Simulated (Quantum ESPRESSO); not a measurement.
# ZrN (Fm-3m) in Quantum ESPRESSO: settings compared, part 3 of 3

Quantum ESPRESSO 7.5. Earlier steps stand in the parts before.

**4. Hubbard U by linear response, PBE+U**

Contents of pw.in:

```
&CONTROL
  calculation = 'scf'
  prefix = 'pwscf'
  outdir = './tmp'
  pseudo_dir = './pseudo'
  tprnfor = .true.
  tstress = .true.
  disk_io = 'low'
/
&SYSTEM
  ibrav = 0
  nat = 2
  ntyp = 2
  ecutwfc = 45
  ecutrho = 360
  nbnd = 18
  occupations = 'smearing'
  smearing = 'mv'
  degauss = 0.00999582
/
&ELECTRONS
  conv_thr = 4d-10
  electron_maxstep = 120
  mixing_beta = 0.3
/
ATOMIC_SPECIES
Zr    91.2240 zr_pbe_v1.uspp.F.UPF
N     14.0070 n_pbe_v1.2.uspp.F.UPF
CELL_PARAMETERS angstrom
   0.0000000000    2.3000000000    2.3000000000
   2.3000000000    0.0000000000    2.3000000000
   2.3000000000    2.3000000000    0.0000000000
ATOMIC_POSITIONS crystal
Zr     0.5000000000    0.5000000000    0.5000000000
N      0.0000000000    0.0000000000    0.0000000000
K_POINTS automatic
8 8 8 0 0 0
HUBBARD {ortho-atomic}
U Zr-4d 6.0
```

Contents of scf2.in:

```
&CONTROL
  calculation = 'scf'
  prefix = 'pwscf'
  outdir = './tmp'
  pseudo_dir = './pseudo'
  tprnfor = .true.
  tstress = .true.
  disk_io = 'low'
/
&SYSTEM
  ibrav = 0
  nat = 2
  ntyp = 2
  ecutwfc = 45
  ecutrho = 360
  nbnd = 18
  occupations = 'smearing'
  smearing = 'mv'
  degauss = 0.00999582
/
&ELECTRONS
  conv_thr = 1d-13
  electron_maxstep = 120
  mixing_beta = 0.3
  startingpot = 'file'
  startingwfc = 'file'
/
ATOMIC_SPECIES
Zr    91.2240 zr_pbe_v1.uspp.F.UPF
N     14.0070 n_pbe_v1.2.uspp.F.UPF
CELL_PARAMETERS angstrom
   0.0000000000    2.3000000000    2.3000000000
   2.3000000000    0.0000000000    2.3000000000
   2.3000000000    2.3000000000    0.0000000000
ATOMIC_POSITIONS crystal
Zr     0.5000000000    0.5000000000    0.5000000000
N      0.0000000000    0.0000000000    0.0000000000
K_POINTS automatic
8 8 8 0 0 0
HUBBARD {ortho-atomic}
U Zr-4d 6.0
```

Contents of hp.in:

```
&INPUTHP
  prefix = 'pwscf'
  outdir = './tmp'
  nq1 = 2
  nq2 = 2
  nq3 = 2
  conv_thr_chi = 1d-06
  niter_max = 80
  iverbosity = 1
  alpha_mix(1) = 0.15
/
```

Potentials or basis: GBRV 1.5 PBE.

The run is started by

```console
$ OMP_NUM_THREADS=1 pw.x -in pw.in > pw.out
$ OMP_NUM_THREADS=1 pw.x -in scf2.in > scf2.out
$ OMP_NUM_THREADS=1 hp.x -in hp.in > hp.out
```

pw.out:

```text
This program is part of the open-source Quantum ESPRESSO suite
     for quantum simulation of materials; please cite
[... 9 lines left out ...]
     --------------------
     sticks:   dense  smooth     PW     G-vecs:    dense   smooth      PW
     Sum         931     475    151                18907     6735    1243

     Using Slab Decomposition

     bravais-lattice index     =            0
     lattice parameter (alat)  =       6.1467  a.u.
     unit-cell volume          =     164.2140 (a.u.)^3
     number of atoms/cell      =            2
     number of atomic types    =            2
     number of electrons       =        17.00
     number of Kohn-Sham states=           18
     kinetic-energy cutoff     =      45.0000  Ry
     charge density cutoff     =     360.0000  Ry
     scf convergence threshold =      4.0E-10
     mixing beta               =       0.3000
     number of iterations used =            8  plain     mixing
     Exchange-correlation= SLA  PW   PBE  PBE
[... 424 lines left out ...]
    33.4942  36.1126

          k =-0.7071 0.3536 0.0000 (   848 PWs)   bands (ev):

   -32.2397 -10.5920 -10.5920 -10.3640   3.3987  12.9381  13.4800  13.4800
    19.6681  19.6681  23.1277  23.2330  24.3050  29.2505  29.4623  29.4623
    33.0343  35.9626

     the Fermi energy is    18.7089 ev

!    total energy              =    -119.11883690 Ry
     estimated scf accuracy    <          4.1E-11 Ry
     smearing contrib. (-TS)   =       0.00007522 Ry
     internal energy E=F+TS    =    -119.11891212 Ry

     The total energy is F=E-TS. E is the sum of the following terms:
     one-electron contribution =      -5.27973579 Ry
     hartree contribution      =      13.24189183 Ry
     xc contribution           =     -23.32222172 Ry
     ewald contribution        =    -104.17999603 Ry
     Hubbard energy            =       0.42114958 Ry

     convergence has been achieved in  10 iterations

     negative rho (up, down):  6.250E-02 0.000E+00

     Forces acting on atoms (cartesian axes, Ry/au):

     atom    1 type  1   force =     0.00000000   -0.00000000   -0.00000000
     atom    2 type  2   force =    -0.00000000   -0.00000000    0.00000000

     Total force =     0.000000     Total SCF correction =     0.000000

     Computing stress (Cartesian axis) and pressure

     negative rho (up, down):  6.250E-02 0.000E+00
          total   stress  (Ry/bohr**3)                   (kbar)     P=       71.10
   0.00048333   0.00000000   0.00000000           71.10        0.00        0.00
   0.00000000   0.00048333   0.00000000            0.00       71.10        0.00
   0.00000000   0.00000000   0.00048333            0.00        0.00       71.10

=------------------------------------------------------------------------------=
   JOB DONE.
=------------------------------------------------------------------------------=
```

hp.out:

```text
This program is part of the open-source Quantum ESPRESSO suite
     for quantum simulation of materials; please cite
         "P. Giannozzi et al., J. Phys.:Condens. Matter 21 395502 (2009);
         "P. Giannozzi et al., J. Phys.:Condens. Matter 29 465901 (2017);
         "P. Giannozzi et al., J. Chem. Phys. 152 154105 (2020);
     in publications or presentations arising from this work. More details at
[... 590 lines left out ...]

     Post-processing calculation of Hubbard parameters ...

     PRINTING TIMING FROM PWSCF ROUTINES:

     PRINTING TIMING FROM HP ROUTINES:

     PRINTING TIMING FROM LR MODULE:

     USPP ROUTINES:

=------------------------------------------------------------------------------=
   JOB DONE.
=------------------------------------------------------------------------------=
```

Wall time 2.5 min (1 thread of Arm Neoverse V1, shared host); peak memory 0.11 GiB.

Results:

```
Free energy                    : -1620.6943 eV
Pressure                       : 7.1 GPa
Band gap on the k mesh         : none (metal or under the smearing width)
Hubbard U from linear response : 2.78 eV
```

Eigenvalues of the final occupation matrices:
```tsv
site	spin	trace	eigenvalues
Zr 1 4d	each	1.29	0.25 0.25 0.26 0.26 0.26
```

Hubbard U from linear response:
```tsv
site	manifold	U (eV)
1	Zr-4d	2.78
```
On the first site the bare response is -0.705 and the screened one -0.235 eV⁻¹.

Caveat: U without spin polarisation on a metal has little footing.

**5. Overview**

```tsv
task	level	U	cell	k mesh	smearing	mixing beta	q mesh	k mesh for the Wannier functions	projections	start of the occupations	gap on the mesh (eV)	pressure (GPa)
phonon dispersion	PBE	-	relaxed	10 × 10 × 10	cold 0.2 eV	0.5	2 × 2 × 2	-	-	-	none	0.0
Wannier functions	PBE	-	as given	8 × 8 × 8	fermi-dirac 0.05 eV	0.5	-	6 × 6 × 6	Zr spd, N sp	-	none	-0.7
Hubbard U by linear response	PBE+U	Zr d U = 6 eV	as given	8 × 8 × 8	cold 0.136 eV	0.3	2 × 2 × 2	-	-	default	none	7.1
```

Alike in all rows: potentials or basis GBRV 1.5 PBE; no spin polarisation; cutoff (eV) 612.

Caveats: the Wannier minimisation didn't converge (some runs); U without spin polarisation on a metal has little footing (some runs).

Total energies depend on the potentials used, so only differences within one code and one set of settings carry meaning.
